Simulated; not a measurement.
**Ba₂NaReO₆: reading a single point**

```
Na Ba Re O
1.0
     0.00000    4.10182    4.10182
     4.10182    0.00000    4.10182
     4.10182    4.10182    0.00000
Na Ba Re O
1 2 1 6
Direct
  0.50000 0.50000 0.50000
  0.25000 0.25000 0.25000
  0.75000 0.75000 0.75000
  0.00000 0.00000 0.00000
  0.77600 0.22400 0.22400
  0.22400 0.77600 0.22400
  0.22400 0.77600 0.77600
  0.77600 0.22400 0.77600
  0.22400 0.22400 0.77600
  0.77600 0.77600 0.22400
```

Single point with r2SCAN, no spin polarisation. Cutoff 500 eV, PAW datasets, 6×6×6 Γ-centred k mesh, fermi-dirac filling (width 0.1 eV).

**Electronic structure.** The gap is 2.58 eV, indirect (the least direct gap found is 2.63 eV).
**Stress.** The pressure is 8.1 GPa (compression positive), so with the atoms held at these fractions the cell would first expand; the forces are large, so a full relaxation may end otherwise.
**Band edges.** Within 0.7 eV of the edges, the states project mainly on O p (97 %) below the gap and on Re d (51 %) and O p (38 %) above it.
**Formation energy.** -2.53 eV an atom against the elements' usual phases (free molecules for gases, crystals otherwise, with no correction for O₂ or N₂), so it is bound against them; other compounds may still compete. Relaxing would lower it.

Origin: a database entry at a rescaled volume. Caveats: no spin-orbit coupling, which can shift this gap by tenths of an eV.

Run time: the run behind this (10 atoms in its input) took 89 s of wall time on one thread (processor not recorded). The program was a development build.
